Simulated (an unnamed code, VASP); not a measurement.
# TbO2 in two plane-wave programs, part 2 of 3

Aim: how closely do two programs agree when they are given the same cell, functional and k mesh?

VASP 6.6.1 and the unnamed code.

So far: The structure; VASP: band structure, LDA.

In doubt: a part-filled 4f shell, where there is one, can sit in one of many states, so energies may not be the lowest and differences between runs may mislead; derivatives with an open 4f shell can jump between states, which bears on forces and vibrations.

## Step 3: unnamed code: band structure, LDA

Level of this step: the unnamed code beside VASP: Kohn-Sham DFT, plane waves, LDA (unnamed code).

The unnamed code runs on its default PAW (the set named soft_2) files.

The same cell, functional (in two slightly different forms), mesh and smearing now go to the unnamed code, which takes its cutoff from its data sets.

The input, input.yaml:

```yaml
crystal:
  lattice:
    - [0.0, 2.61, 2.61]
    - [2.61, 0.0, 2.61]
    - [2.61, 2.61, 0.0]
  atoms:
    - { symbol: Tb, position: [0.0, 0.0, 0.0], spin: 6.0 }
    - { symbol: O, position: [0.25, 0.25, 0.25] }
    - { symbol: O, position: [0.75, 0.75, 0.75] }
hamiltonian:
  xc: lda
  pseudopotentials: { kind: paw }
magnetization:
  spin_polarized: true
kpoints:
  mp_grid: { grid: [5, 5, 5] }
  band_path:
    path:
      - [0.0, 0.0, 0.0]
      - [0.16667, 0.0, 0.16667]
      - [0.33333, 0.0, 0.33333]
      - [0.5, 0.0, 0.5]
      - [0.5, 0.08333, 0.58333]
      - [0.5, 0.18333, 0.68333]
      - [0.5, 0.25, 0.75]
      - [0.45, 0.3, 0.75]
      - [0.40833, 0.34167, 0.75]
      - [0.35, 0.35, 0.7]
      - [0.225, 0.225, 0.45]
      - [0.075, 0.075, 0.15]
      - [0.03333, 0.03333, 0.03333]
      - [0.23333, 0.23333, 0.23333]
      - [0.4, 0.4, 0.4]
      - [0.51667, 0.46667, 0.51667]
      - [0.55833, 0.38333, 0.55833]
      - [0.60833, 0.28333, 0.60833]
      - [0.60833, 0.25, 0.64167]
      - [0.55833, 0.25, 0.69167]
      - [0.51667, 0.25, 0.73333]
      - [0.5, 0.3, 0.7]
      - [0.5, 0.38333, 0.61667]
      - [0.5, 0.48333, 0.51667]
      - [0.475, 0.475, 0.55]
      - [0.425, 0.425, 0.65]
      - [0.38333, 0.38333, 0.73333]
      - [0.59167, 0.18333, 0.59167]
      - [0.55, 0.1, 0.55]
      - [0.5, 0.0, 0.5]
    npoints: 1
scf:
  occupations: { method: gaussian, width: 0.02 }
  n_extra_bands: 12
output:
  forces: true
  stress: true
  eigenvalues: true
```

Run with:

```bash
$ dft run input.yaml --threads 2 --pin off --max-ram 4608MiB --backend cpu --events-out ev --progress --plain --runs-dir out
```

Numbers of over 12 decimals in the logs are rounded to 6 here.

What it wrote:

```text
Warning: where this run starts from atoms, the 4f shell of Tb (site 0, from 0) starts with a moment of 5.55 μB, by Hund's first rule and in the place of the 6.00 μB that the deck gives it, the electrons of either spin spread evenly over its orbitals. The first iterations hold it so, then one of them chooses the order of the orbitals in the run's own bands; that SCF has its whole band count from the start. To start from spheres of the given moment, with no order chosen, type scf.initial_density.shell_occupations: []
scf.n_extra_bands = 12 over 16 filled bands (N_el = 31.0): the run solves 28 bands
Engine: dft, aarch64-unknown-linux-gnu
Pseudopotentials: kind: paw
Pseudopotential: Tb, paw, valence charge 19, recommended cutoff 420 eV (normal), Tb.paw
Pseudopotential: O, paw, valence charge 6, recommended cutoff 420 eV (normal), O.paw
Functional definition: SPW92
  exchange = slater_x
  correlation = pw_c
Crystal: 3 atoms, lattice volume = 35.559 Å³
Basis set: ecut = 420 eV, 725 PW (Γ)
Bands: 28, of which v1, the nominal top of the filled ones, is band 16 counted from 1 (15 counted from 0)
Symmetry: 48 space group operations
Space group: Fm-3m (ITA 225), of the structure as read, at distance tolerance 3.3e-5 Å
Magnetic group: BNS 225.116 (UNI 1618), of the structure as read, at distance tolerance 3.3e-5 Å
k-points: 10 of 125
Non-local potential: Tb, projectors of the file, l = 0: 3, l = 1: 2, l = 2: 2, l = 3: 3
Non-local potential: O, projectors of the file, l = 0: 2, l = 1: 2, l = 2: 1
PAW form: soft (Blöchl's): semilocal exchange-correlation on the pseudo side does not see the compensation charge
PAW frozen core: Tb, regenerated for the run's functional, and the local potential with it (the file was generated under x = pbe(κ = 0.804, μ = 0.219515), c = pbe(β = 0.066725))
PAW frozen core: O, regenerated for the run's functional, and the local potential with it (the file was generated under x = pbe(κ = 0.804, μ = 0.219515), c = pbe(β = 0.066725))
PAW one-centre angular grid: Tb, 590 points (default); XC on 64 Gauss nodes
PAW one-centre angular grid: O, 110 points (default); XC on 64 Gauss nodes
Initial density: superposition of atomic densities (chi_scale 0.1, normalization cell)
Initial wavefunctions: pseudopotential atomic-orbital guess
Functional: x = slater, c = lda
SCF iter   1: F=—  HF=-10857.159684 eV  |F-HF|=—  |Δ(HF+E_count)|=         —  Δρ=1.34e-1 (↑9.92e-2 ↓1.34e-1)  dr2=1.23e1  dr2_m=1.76e0  M=6.920 μB ∫|m|=6.920 μB  β_m=0.30  ethr=3.10e-3  ⟨swp⟩=6.0  Hψ=2273  notcnv=0  defer=2
preconditioner: auto → none  [insulator: Δε(μ)=3.022 eV  Ē_g=17.790 eV  σ=0.020 eV  W_gap=1.00  n_scr=14 (ndim 8)  ℏωp=33.5 eV  f_vac=0.000  D(μ)=0.00/eV (n_scr^D=0)  ε∞_Penn≈4.6]
SCF iter   2: F=—  HF=-10849.269639 eV  |F-HF|=—  |Δ(HF+E_count)|=    7.89e0  Δρ=5.00e-2 (↑4.04e-2 ↓5.00e-2)  dr2=2.77e-1  dr2_m=5.36e-1  M=6.686 μB ∫|m|=6.686 μB  β_m=0.33  ethr=3.10e-3  ⟨swp⟩=4.3  Hψ=1441  notcnv=0  defer=119
SCF iter   3: F=—  HF=-10848.438883 eV  |F-HF|=—  |Δ(HF+E_count)|=         —  Δρ=4.38e-2 (↑2.42e-2 ↓4.38e-2)  dr2=3.83e-1  dr2_m=2.38e-1  M=6.745 μB ∫|m|=6.745 μB  β_m=0.33  ethr=8.93e-4  ⟨swp⟩=2.5  Hψ=909  notcnv=0  defer=119
Mixer restart at iter 3: flushing history
SCF iter   4: F=—  HF=-10848.617094 eV  |F-HF|=—  |Δ(HF+E_count)|=   1.78e-1  Δρ=3.17e-2 (↑1.52e-2 ↓3.17e-2)  dr2=8.00e-2  dr2_m=1.64e-1  M=6.808 μB ∫|m|=6.808 μB  β_m=0.53  ethr=8.93e-4  ⟨swp⟩=2.6  Hψ=986  notcnv=0  defer=117
SCF iter   5: F=—  HF=-10848.715258 eV  |F-HF|=—  |Δ(HF+E_count)|=   9.82e-2  Δρ=1.53e-2 (↑1.21e-2 ↓1.53e-2)  dr2=2.45e-2  dr2_m=5.55e-2  M=6.814 μB ∫|m|=6.814 μB  β_m=0.77  ethr=2.58e-4  ⟨swp⟩=3.0  Hψ=1115  notcnv=0  defer=117
SCF iter   6: F=—  HF=-10849.154703 eV  |F-HF|=—  |Δ(HF+E_count)|=   4.39e-1  Δρ=1.76e-2 (↑5.43e-3 ↓1.76e-2)  dr2=1.24e-1  dr2_m=1.54e-2  M=6.982 μB ∫|m|=6.982 μB  β_m=0.61  ethr=7.91e-5  ⟨swp⟩=3.0  Hψ=1223  notcnv=0  defer=119
SCF iter   7: F=—  HF=-10848.884732 eV  |F-HF|=—  |Δ(HF+E_count)|=   2.70e-1  Δρ=4.39e-3 (↑2.05e-3 ↓4.39e-3)  dr2=7.39e-3  dr2_m=2.42e-3  M=7.000 μB ∫|m|=7.000 μB  β_m=0.75  ethr=7.91e-5  ⟨swp⟩=3.5  Hψ=1210  notcnv=0  defer=119
SCF iter   8: F=—  HF=-10848.849544 eV  |F-HF|=—  |Δ(HF+E_count)|=         —  Δρ=1.77e-3 (↑1.69e-3 ↓1.77e-3)  dr2=3.28e-5  dr2_m=9.63e-4  M=7.000 μB ∫|m|=7.000 μB  β_m=0.75  ethr=2.39e-5  ⟨swp⟩=3.1  Hψ=1226  notcnv=0  defer=119
Mixer restart at iter 8: flushing history
iteration 8: the lowest order of the open f orbitals that was found in this iteration's bands is taken; no other order was found there
SCF iter   9: F=—  HF=-10848.848338 eV  |F-HF|=—  |Δ(HF+E_count)|=         —  Δρ=3.32e-3 (↑4.92e-4 ↓3.32e-3)  dr2=3.20e-3  dr2_m=1.04e-3  M=7.000 μB ∫|m|=7.001 μB  β_m=0.75  ethr=1.06e-7  ⟨swp⟩=2.1  Hψ=959  notcnv=0  defer=119
Mixer restart at iter 9: flushing history
SCF iter  10: F=—  HF=-10848.849260 eV  |F-HF|=—  |Δ(HF+E_count)|=         —  Δρ=3.07e-3 (↑1.78e-3 ↓3.07e-3)  dr2=7.50e-3  dr2_m=1.61e-4  M=7.000 μB ∫|m|=7.001 μB  β_m=0.75  ethr=1.06e-7  ⟨swp⟩=3.1  Hψ=1407  notcnv=0  defer=119
Mixer restart at iter 10: flushing history
SCF iter  11: F=—  HF=-10848.851414 eV  |F-HF|=—  |Δ(HF+E_count)|=   2.15e-3  Δρ=3.69e-3 (↑2.64e-3 ↓3.69e-3)  dr2=1.28e-2  dr2_m=1.09e-4  M=7.000 μB ∫|m|=7.001 μB  β_m=0.40  ethr=1.06e-7  ⟨swp⟩=4.3  Hψ=1762  notcnv=0  defer=119
SCF iter  12: F=—  HF=-10848.848325 eV  |F-HF|=—  |Δ(HF+E_count)|=   3.09e-3  Δρ=7.60e-4 (↑6.87e-4 ↓7.60e-4)  dr2=6.68e-4  dr2_m=2.02e-6  M=7.000 μB ∫|m|=7.001 μB  β_m=0.77  ethr=1.06e-7  ⟨swp⟩=3.0  Hψ=1397  notcnv=0  defer=119
SCF iter  13: F=—  HF=-10848.848105 eV  |F-HF|=—  |Δ(HF+E_count)|=   2.20e-4  Δρ=9.92e-5 (↑8.20e-5 ↓9.92e-5)  dr2=2.93e-6  dr2_m=1.58e-6  M=7.000 μB ∫|m|=7.001 μB  β_m=0.75  ethr=1.06e-7  ⟨swp⟩=2.1  Hψ=1058  notcnv=0  defer=119
SCF iter  14: F=—  HF=-10848.848108 eV  |F-HF|=—  |Δ(HF+E_count)|=   3.35e-6  Δρ=4.27e-5 (↑2.83e-5 ↓4.27e-5)  dr2=1.07e-6  dr2_m=3.16e-8  M=7.000 μB ∫|m|=7.001 μB  β_m=0.65  ethr=9.46e-9  ⟨swp⟩=2.0  Hψ=878  notcnv=0  defer=119
SCF iter  15: F=—  HF=-10848.848108 eV  |F-HF|=—  |Δ(HF+E_count)|=   4.52e-7  Δρ=1.44e-5 (↑1.44e-5 ↓5.10e-6)  dr2=2.46e-8  dr2_m=2.79e-8  M=7.000 μB ∫|m|=7.001 μB  β_m=0.71  ethr=3.45e-9  ⟨swp⟩=2.0  Hψ=789  notcnv=0  defer=119
SCF iter  16: F=-10848.848108 eV  HF=-10848.848108 eV  |F-HF|=6.70e-9  |Δ(HF+E_count)|=   5.96e-9  Δρ=4.19e-6 (↑1.97e-6 ↓4.19e-6)  dr2=6.25e-9  dr2_m=2.13e-9  M=7.000 μB ∫|m|=7.001 μB  ethr=7.93e-11  ⟨swp⟩=8.8  Hψ=2831  notcnv=0
SCF 1 converged in 16 iterations: F = -10848.848108 eV  dr2 = 6.25e-9
  greatest PAW one-centre occupation: 0.998 electrons in one spin orbital (limit 2), on the Tb atom at site 0 (counted from 0), in its partial waves of l = 0
NSCF: frozen V_eff on 30 k-points
SCF converged after 16 iterations
Magnetization: 7.0000 μB (19.0000 up, 12.0000 down)
Absolute magnetization: 7.0006 μB (∫|ρ↑−ρ↓|, with the PAW one-centre terms)
Spin contamination: 0.0045 ħ² per cell (⟨S²⟩ above its minimum at these occupations)
Per-site moments (μB) at R_I (Å): [(6.239899, 0.932385), (0.323451, 0.932385), (0.323451, 0.932385)]
Free energy (F): -10848.848108 eV
Harris-Foulkes:  -10848.848108 eV  (|F-HF|=6.70e-9)
Internal energy: -10848.848108 eV  (E = F + TS)
E sigma→0 (E₀):  -10848.848108 eV
Fermi energy:    12.475328 eV
--- Per-component energies (eV) ---
  E_band       = 50.097655
  E_kinetic    = 718.872413
  E_local      = -2993.557038  (includes V_loc(G=0)·N_el)
  E_nonlocal   = 737.479211
  E_hartree    = 1163.077225
  E_xc         = -341.604728
  E_vxc        = -402.400596  (∫ρ·V_xc dr)
  E_paw        = -6783.942589  (= ΣΔE_a)
  E_vpaw       = -336.459247  (= ΣTr[D̂ρ^β])
  E_aug_tail   = 0.004957  (compensation charges beyond the density's cutoff)
  E_ewald      = -3350.798673
  E_core_change = 1.621114  (= ΣΔE_core)
  E_smearing   = -0.000000  (= −TS)
  E_closure    = 0.000000  (closes the sum)
  Σ components = -10848.848108   (vs F -10848.848108, Δ=0.00e0)
--- Forces (eV/Å), atoms counted from 1 ---
  atom   1  Tb    -0.00000000     0.00000000     0.00000000
  atom   2  O     -0.00000000    -0.00000000     0.00000000
  atom   3  O     -0.00000000    -0.00000000    -0.00000000
  max |Σ_I F_I| component: 3.24e-17 eV/Å
--- Stress (GPa, compression-positive) ---
       -1.852027       0.000000       0.000000
        0.000000      -1.852027       0.000000
       -0.000000       0.000000      -1.852027
  P = ⅓ Tr σ = -1.8520 GPa (-18.520 kbar)
--- Band table (eV; the first three rows and the last of 20) ---
  k-point 0 ↑: bands = [... 12 lower, 7.9570, 7.9570, 7.9570, 8.2589, 12.0010, 12.0010, 12.0010, 17.5902, ... 8 higher]
  k-point 1 ↑: bands = [... 12 lower, 7.9580, 8.2089, 8.2089, 8.9944, 11.2372, 11.5638, 11.5638, 18.0632, ... 8 higher]
  k-point 2 ↑: bands = [... 12 lower, 7.9595, 8.5192, 8.5192, 10.1733, 10.3499, 11.2211, 11.2211, 18.3508, ... 8 higher]
  k-point 9 ↓: bands = [... 12 lower, 12.7019, 12.7812, 12.8186, 12.9933, 13.0028, 13.0772, 13.7926, 18.5001, ... 8 higher]
```

Elapsed: 6.1 s, on 2 threads of Arm Neoverse N1, shared host; peak memory 0.27 GiB.

Reading the cycles: dr2 is the Hartree energy of the density residual (eV), the measure of convergence; HF is the Harris–Foulkes estimate of the energy, which meets the free energy F at convergence.

## Step 4: Differences

Known differences besides the potentials themselves: the two LDA forms differ slightly; the cutoff is 420 eV in the unnamed code and 520 eV in VASP; the unnamed code makes its cores anew for this functional, VASP keeps those of its PBE data sets; VASP's log shows a relativistic correction to its local exchange, the unnamed code's none; site moments are counted in spheres of each program's own size. Total energies have different zeros and are not compared.

Both answers:

| quantity | unnamed code | VASP | difference |
| --- | --- | --- | --- |
| pressure (GPa) | -1.85 | 0.62 | -2.47 |
| pressure without the unnamed code's Pulay correction (GPa) | -2.88 | 0.62 | -3.50 |
| total moment (μB) | 7.00 | 7.00 | 0.00 |
| moment on Tb1 (μB) | 6.24 | 6.17 | +0.07 |
| moment on O2 (μB) | 0.32 | 0.31 | +0.01 |
| moment on O3 (μB) | 0.32 | 0.31 | +0.01 |

VASP's last cycles still show a density residual of 2e+00, so its state may not be settled. The unnamed code's pressure holds a Pulay correction of 1.02 GPa; VASP's holds none.

## Step 5: Further runs

Further runs change the set-up of one program: the unnamed code's method, potentials or start, or VASP's data sets, cutoff or form of LDA. The table gives the unnamed code less VASP for each quantity, since a change that brings one quantity closer may part another.

| run | pressure (GPa) | total moment (μB) | pressure without the unnamed code's Pulay correction (GPa) |
| --- | --- | --- | --- |
| as above | -2.5 | -1.7e-4 | -3.5 |
| cores kept as stored | -2.3 | -1.7e-4 | -3.2 |
| unnamed code's all-electron LAPW method | -2.1 | -1.7e-4 |  |
| unnamed code's larger PAW set (cutoff 900 eV) | -1.8 | -1.7e-4 | -1.9 |

Wall times of the further runs, in the table's order: the unnamed code 6.2 s, the unnamed code 37 s and the unnamed code 14 s, on 2 threads of Arm Neoverse N1, shared host.

## Step 6: unnamed code: band structure, PBEsol

A single point gives forces, pressure and levels at one fixed geometry, so differences don't come from the geometry; what else differs is listed under the comparison.

input.yaml, as its differences from that of step 3:

```diff
@@ -10,3 +10,3 @@
 hamiltonian:
-  xc: lda
+  xc: pbesol
   pseudopotentials: { kind: paw }
```

What it wrote:

```text
[...]
Crystal: 3 atoms, lattice volume = 35.559 Å³
Basis set: ecut = 420 eV, 725 PW (Γ), exchange–correlation on 50×50×50 points (8 copies of the dense FFT grid, shifted against one another)
Bands: 28, of which v1, the nominal top of the filled ones, is band 16 counted from 1 (15 counted from 0)
Symmetry: 48 space group operations
[...]
k-point 1 ↑: bands = [... 12 lower, 8.0713, 8.4006, 8.4006, 9.1990, 11.4781, 11.8100, 11.8100, 18.3588, ... 8 higher]
  k-point 2 ↑: bands = [... 12 lower, 8.0728, 8.7673, 8.7673, 10.4205, 10.5784, 11.4602, 11.4602, 18.6479, ... 8 higher]
  k-point 9 ↓: bands = [... 12 lower, 12.9919, 13.0812, 13.1193, 13.3246, 13.3371, 13.4022, 14.0570, 18.7924, ... 8 higher]
[key lines of the parts left out:]
SCF converged after 17 iterations
Magnetization: 7.0000 μB (19.0000 up, 12.0000 down)
Free energy (F): -10963.256620 eV
Fermi energy:    12.740968 eV
P = ⅓ Tr σ = 3.6399 GPa (36.399 kbar)
```

It took 6.5 s on 2 threads; peak memory 0.28 GiB; 12 s of CPU time.

## Step 7: VASP: band structure, PBEsol

The same cell, functional, mesh and smearing now go to VASP, with its own data sets and cutoff.

The input, INCAR:

```
SYSTEM = TbO2
PREC = Accurate
ENCUT = 520
EDIFF = 1E-06
NELM = 150
ISMEAR = 0
SIGMA = 0.02
LREAL = .FALSE.
ALGO = Normal
GGA = PS
NBANDS = 30
ISPIN = 2
MAGMOM = 6 0 0
LMAXMIX = 6
AMIX = 0.2
BMIX = 1E-04
AMIX_MAG = 0.8
BMIX_MAG = 1E-04
LORBIT = 11
LWAVE = .FALSE.
LCHARG = .FALSE.
KPAR = 4
```

The input, POSCAR:

```
TbO2
1.0
    0.0000000000      2.6100000000      2.6100000000
    2.6100000000      0.0000000000      2.6100000000
    2.6100000000      2.6100000000      0.0000000000
Tb O
1 2
Direct
    0.0000000000      0.0000000000      0.0000000000
    0.2500000000      0.2500000000      0.2500000000
    0.7500000000      0.7500000000      0.7500000000
```

The input, KPOINTS:

```
Automatic mesh
0
Gamma
5 5 5
0 0 0
```

The input, KPOINTS_OPT:

```
Line mode
16
Line-mode
Reciprocal
  0.00000000   0.00000000   0.00000000 GAMMA
  0.50000000   0.00000000   0.50000000 X

  0.50000000   0.00000000   0.50000000 X
  0.50000000   0.25000000   0.75000000 W

  0.50000000   0.25000000   0.75000000 W
  0.37500000   0.37500000   0.75000000 K

  0.37500000   0.37500000   0.75000000 K
  0.00000000   0.00000000   0.00000000 GAMMA

  0.00000000   0.00000000   0.00000000 GAMMA
  0.50000000   0.50000000   0.50000000 L

  0.50000000   0.50000000   0.50000000 L
  0.62500000   0.25000000   0.62500000 U

  0.62500000   0.25000000   0.62500000 U
  0.50000000   0.25000000   0.75000000 W

  0.50000000   0.25000000   0.75000000 W
  0.50000000   0.50000000   0.50000000 L

  0.50000000   0.50000000   0.50000000 L
  0.37500000   0.37500000   0.75000000 K

  0.62500000   0.25000000   0.62500000 U
  0.50000000   0.00000000   0.50000000 X
```

The projector-augmented-wave data sets are Tb and O (PBE family, release 64).

Run with:

```bash
$ mpirun -np 4 vasp_std
```

What it wrote:

```text
[banner, memory and clock lines left out]
running    4 mpi-ranks, on    1 nodes
[...]
[... a notice as in an earlier step ...]

 LDA part: xc-table for (Slater+PW92), standard interpolation
 POSCAR, INCAR and KPOINTS ok, starting setup
[...]
entering main loop
       N       E                     dE             d eps       ncg     rms          rms(c)
DAV:   1     0.214028039474E+03    0.21403E+03   -0.11999E+04  1770   0.536E+03
DAV:   2    -0.930423199385E+01   -0.22333E+03   -0.18291E+03  1758   0.551E+02
DAV:   3    -0.335836323021E+02   -0.24279E+02   -0.23748E+02  1660   0.126E+02
DAV:   4    -0.361806788323E+02   -0.25970E+01   -0.25806E+01  2302   0.245E+01
[...]
DAV:  39    -0.298925262273E+02   -0.30005E-01   -0.32014E-03  1850   0.946E-01    0.105E+02
DAV:  40    -0.299074871885E+02   -0.14961E-01   -0.30494E-03  2104   0.128E+00    0.103E+02
DAV:  41    -0.299087102548E+02   -0.12231E-02   -0.22339E-04  1764   0.111E-01    0.103E+02
[...]
k-point batch [11-20\160]
       N       E                     dE             ncg
DAV:   1    -0.254561610086E+03   -0.11531E+05     1782
DAV:   2    -0.217445860233E+04   -0.19199E+04     1660
DAV:   3    -0.241324130537E+04   -0.23878E+03     1508
DAV:   4    -0.244039432515E+04   -0.27153E+02     1986
[...]
DAV:   8    -0.244371122046E+04   -0.34658E-03     1734
DAV:   9    -0.244371124782E+04   -0.27357E-04     1940
DAV:  10    -0.244371124874E+04   -0.91469E-06      864
[...]
k-point batch [151-160\160]
       N       E                     dE             ncg
DAV:   1    -0.312517316444E+03   -0.12235E+05     1792
DAV:   2    -0.217711050467E+04   -0.18646E+04     1668
DAV:   3    -0.241064163850E+04   -0.23353E+03     1478
DAV:   4    -0.243842616135E+04   -0.27785E+02     2084
[...]
DAV:   9    -0.244140553968E+04   -0.23485E-04     1746
DAV:  10    -0.244140554097E+04   -0.12927E-05      960
DAV:  11    -0.244140554110E+04   -0.12317E-06      600
```

Parts of OUTCAR (step 7):

```text
  Total        1.1604670      1.1604670      1.1604670     -0.0000000     -0.0000000      0.0000000
  in kB       52.2867745     52.2867745     52.2867745     -0.0000000     -0.0000000      0.0000000
  external PRESSURE =      52.2867745 kB  Pullay stress =       0.0000000 kB

 POSITION                                       TOTAL-FORCE (eV/Angst)
 -----------------------------------------------------------------------------------
      0.00000      0.00000      0.00000         0.000000      0.000000     -0.000000
      1.30500      1.30500      1.30500         0.000000      0.000000     -0.000000
      3.91500      3.91500      3.91500        -0.000000     -0.000000      0.000000
 -----------------------------------------------------------------------------------
    total drift:                               -0.000000     -0.000000      0.000000

  FREE ENERGIE OF THE ION-ELECTRON SYSTEM (eV)
  ---------------------------------------------------
  free  energy   TOTEN  =       -29.7350508390 eV

  energy  without entropy=      -29.7350508390  energy(sigma->0) =      -29.73505084

 magnetization (x)
# of ion       s       p       d       f       tot
--------------------------------------------------
    1       -0.003  -0.041   0.023   6.203   6.181
    2        0.007   0.295   0.000   0.000   0.302
    3        0.007   0.295   0.000   0.000   0.302
--------------------------------------------------
tot          0.010   0.549   0.023   6.203   6.785

[... 2 parts as in an earlier step ...]

[... 1 further part left out ...]
[key lines of the parts left out:]
E-fermi :   2.7776
```

At this level the cell is under a pressure of 5.2 GPa, so at these settings it is away from equilibrium.

## Step 8: Side by side

What differs besides the data sets and the points named for the pairs above, as far as they apply: VASP leaves aspherical gradient terms in its spheres out (LASPH is not set), the unnamed code keeps them. Total energies have different zeros and are not compared.

Both answers:

| quantity | unnamed code | VASP | difference |
| --- | --- | --- | --- |
| pressure (GPa) | 3.64 | 5.23 | -1.59 |
| pressure without the unnamed code's Pulay correction (GPa) | 2.83 | 5.23 | -2.40 |
| total moment (μB) | 7.00 | 7.00 | 0.00 |
| moment on Tb1 (μB) | 6.26 | 6.18 | +0.08 |
| moment on O2 (μB) | 0.32 | 0.30 | +0.02 |
| moment on O3 (μB) | 0.32 | 0.30 | +0.02 |

VASP's last cycles still show a density residual of 1e+01, so its state may not be settled. The unnamed code's pressure holds a Pulay correction of 0.81 GPa; VASP's holds none.

## Step 9: Other set-ups

Further runs change the set-up of one program: the unnamed code's method, potentials or start, or VASP's data sets, cutoff or form of LDA. The table gives the unnamed code less VASP for each quantity, since a change that brings one quantity closer may part another.

| run | pressure (GPa) | total moment (μB) | pressure without the unnamed code's Pulay correction (GPa) |
| --- | --- | --- | --- |
| as above | -1.6 | -5.0e-4 | -2.4 |
| cores kept as stored | -1.5 | -5.0e-4 | -2.3 |
| unnamed code's all-electron LAPW method | -1.3 | -5.0e-4 |  |
| unnamed code's larger PAW set (cutoff 900 eV) | -1.0 | -5.0e-4 | -1.1 |

Wall times of the further runs, in the table's order: the unnamed code 6.5 s, the unnamed code 42 s and the unnamed code 14 s, on 2 threads of Arm Neoverse N1, shared host.

(Part 2 of 3 ends here.)

[Lines on the potential files, build, host, timing and source positions are cut from VASP's logs without a mark.]

[Logs are printed without paths, hosts, clocks, repeated set-up lines and the standing remarks that a program may print on its own settings, such as how far it seeks lower states.]

[Hosts, paths, dates, database ids (printed as entryN), source tags and the programs' standing remarks are cut or masked in the printed files.]
